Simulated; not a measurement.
## Li₂PtF₆: field gradients at two levels of theory

Cell: a refined structure from the COD, its atoms then relaxed with PBE in this cell.

Space group P4_2/mnm (No. 136); a = 4.6427, c = 9.1234 Å.

```csv
site,Wyckoff,site symmetry,x,y,z
Li,4e,2.mm,0.5000,0.5000,0.1631
Pt,2a,m.mm,0.0000,0.0000,0.0000
F7,8j,..m,0.1944,0.1944,0.1631
F15,4g,m.2m,0.7020,0.2980,0.0000
```

One atom of each set is listed.

First run. The numbers come from a DFT calculation (PBE, plane waves and PAW, scalar-relativistic, 420 eV cutoff, Γ-centred 5×5×3 k-points, Fermi–Dirac smearing 0.02 eV).

```
site  V_zz (10²¹ V/m²)     η
  Li             0.030  0.65
  Pt              4.47  0.61
  F7              21.6  0.20
 F15              21.8  0.16
```

Second run. The same atoms and settings, except that the functional is r2SCAN and the cutoff is 500 eV.

Problem. What does the second run give?

Solution. 

```tsv
site	V_zz	η	change of V_zz
Li	0.031	0.68	0.00
Pt	3.17	0.39	-1.30
F7	21.6	0.19	-0.05
F15	21.6	0.15	-0.21
```

The largest change of V_zz is on Pt, from 4.47 to 3.17. In per cent, |V_zz| changes by -29 on Pt, -1 to 0 on F (all sites that start above 0.5). Where |V_zz| stays above 0.1, η moves most on Pt, from 0.61 to 0.39.

Spin–orbit coupling is left out, which by the program's warning shifts gradients at and beside heavy atoms such as Pt by some per cent, and by up to a factor of two.
For the second run: The largest force is 0.3 eV/Å, so the atoms aren't at the calculated equilibrium and relaxing them would move these values. With these PAW files V_zz is typically within 2 to 3 % of all-electron values, but misses above 10 % occur on Pt.

Cost: of two timed runs behind this (inputs of 18 atoms), the shorter took 18 s of wall time and the longer 22 s, on one thread of AMD EPYC 9R14 (Zen 4). Launch command: `dft run input.yaml --threads 1 --pin off --max-ram 2560MiB --backend cpu --events-out ev --progress --plain --runs-dir out`. The hosts were shared with other jobs. The program was a development build.
